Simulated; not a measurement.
# YSi2Ir2: the effect of functional

Crystal: YSi2Ir2.

```xyz
5
Lattice="-2.0250 2.0250 4.9525 2.0250 -2.0250 4.9525 2.0250 2.0250 -4.9525" Properties=species:S:1:pos:R:3 pbc="T T T"
Ir    2.0250    0.0000    2.4762
Ir    0.0000    2.0250    2.4762
Y     0.0000    0.0000    0.0000
Si    0.0000    0.0000    6.1906
Si    0.0000    0.0000    3.7144
```

Alike in all runs:

```yaml
Program: an electronic-structure code
Task: projected density of states
Potentials_or_basis: built-in PAW
k_mesh: 9 × 9 × 9
Occupations: fermi-dirac, width 0.05 eV
Spin: no spin polarisation
```

One run gave: pressure 0.3 GPa; largest force 0.83 eV/Å. Which functional did it use?
A. PBEsol
B. LDA
C. r2SCAN

A.

```tsv
functional	cutoff	pressure (GPa)	largest force (eV/Å)
LDA	420 eV (not typed: the program's choice for these potentials)	-3.5	0.65
PBEsol	420 eV (not typed: the program's choice for these potentials)	0.3	0.83
r2SCAN	500 eV (not typed: the program's choice for these potentials)	3.0	0.73
```

Caveats: the PAW data sets come from PBE, with cores solved anew for the run's functional, which leaves a small shift of forces and pressure; the density of states is complete only up to the lowest level of the last band computed.

Run times: 3 timed runs behind this (inputs of 5 atoms) took 39 to 79 s of wall time each, on 2 threads of Arm Neoverse N1. Launch command: `dft run input.yaml --threads 2 --pin off --max-ram 5632MiB --backend cpu --events-out ev --progress --plain --runs-dir out`. The hosts were shared with other jobs. The program was a development build.
